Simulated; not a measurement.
AlBiO3: which input changes reach the field gradients?

Cell: a structure deposited in the COD whose atoms were relaxed with PBE, the cell held.

Space group R3c:H (No. 161); a = 5.3755, c = 13.3933 Å, γ = 120.00°.

| site | Wyckoff | site symmetry | x | y | z |
| --- | --- | --- | --- | --- | --- |
| Al | 6a | 3. | 0.0000 | 0.0000 | 0.7788 |
| Bi | 6a | 3. | 0.0000 | 0.0000 | 0.0059 |
| O | 18b | 1 | 0.6767 | 0.8839 | 0.3729 |

One atom of each set is listed; the run and its k-mesh use a cell of 10 atoms with edges of 5.44, 5.44, 5.44 Å.

Reference run. All values are calculated (DFT, PBE, plane waves and PAW, scalar-relativistic, 420 eV cutoff, Γ-centred 4×4×4 k-points, Fermi–Dirac smearing 0.02 eV), not measured.

It gives V_zz (10²¹ V/m²) Bi -17.50 (η 0.00), O -2.21 (η 0.11), Al 0.30 (η 0.00). Each of these runs changes the input as listed (caps on SCF iterations aside):

A. magnetization: not typed → {spin_polarized: true}
B. scf.occupations: {method: fermi_dirac, width: 0.02} → not typed

Problem. Which of these changes matter for the gradients?

Solution. 

| run | Bi V_zz (η) | O V_zz (η) | Al V_zz (η) | largest change of a gradient tensor, all atoms | note |
| --- | --- | --- | --- | --- | --- |
| A | -17.50 (0.00) | -2.21 (0.11) | 0.30 (0.00) | 0.00 | converged |
| B | – | – | – | – | refused: `scf.occupations.method` is required: fixed only where the cell keeps a band gap throughout the run |

Run A, the only one that finished, moves no gradient tensor by more than 0.01. Run B holds no occupation method.

On the reference run: Spin–orbit coupling is left out, which by the program's warning shifts gradients at and beside heavy atoms such as Bi by some per cent, and by up to a factor of two.
